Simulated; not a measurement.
Runs of the program on HgS. The structure is cubic, space group F-43m (No. 216). The conventional cell has a = 5.852 Å, b = 5.852 Å, c = 5.852 Å, α = 90.00°, β = 90.00°, γ = 90.00°. Around Hg (site symmetry -43m) lie 4 S at 2.53 Å. S (site symmetry -43m) has 4 Hg at 2.53 Å as nearest neighbours. Measurements of this composition are mostly on another form, of space group No. 152.

```csv
task,level,spin,cell,k mesh,smearing,q mesh,points for each segment of the path,gap on the mesh (eV),pressure (GPa),relaxed volume (Å³/atom)
phonons,PBE,off,as given,6 × 6 × 6,fermi-dirac 0.05 eV,2 × 2 × 2,8,none,-,-
relaxation of cell and atoms,LDA,off,relaxed,8 × 8 × 8,fermi-dirac 0.05 eV,-,-,none,0.0,24.54
band structure,LDA,"SOC, no magnetisation",as given,6 × 6 × 6,fermi-dirac 0.05 eV,-,14,(b),(a),-
single point,PBE,off,as given,8 × 8 × 8,gaussian 0.029 eV,-,-,none,4.3,-
relaxation of cell and atoms,PBEsol,off,relaxed,8 × 8 × 8,fermi-dirac 0.05 eV,-,-,-,0.0,25.37
```

Alike in all rows: potentials or basis built-in PAW; cutoff (eV) 420.

Task: Fill in the values left out.

Result: (a) -2.0; (b) 0.11.

Caveats: the PAW data sets come from PBE, with cores solved anew for the run's functional, which leaves a small shift of forces and pressure (some runs); the plane-wave basis is chosen anew once the cell has moved, so the energies of steps on either side of that aren't comparable (some runs); the k mesh misses the band edges, so the gap on the mesh is wider than the one along the path (some runs).

A k mesh can miss the band edges, and rows without SOC leave out spin-orbit coupling on Hg.

A gap of «none» marks a metal or a gap under the smearing width.

Wall times: PBE single point (2 atoms), 2 s; PBEsol cell relaxation (2 atoms), 7.2 s; LDA cell relaxation (2 atoms), 9.4 s; LDA band structure with spin-orbit coupling (2 atoms), 19 s; PBE phonon run, 40 s. They ran on 2 threads of Intel Xeon at 2.5 GHz (Skylake/Cascade Lake). The times give a sense of scale, and aren't a controlled comparison. The hosts were shared, so the times are rough. The program was a development build.
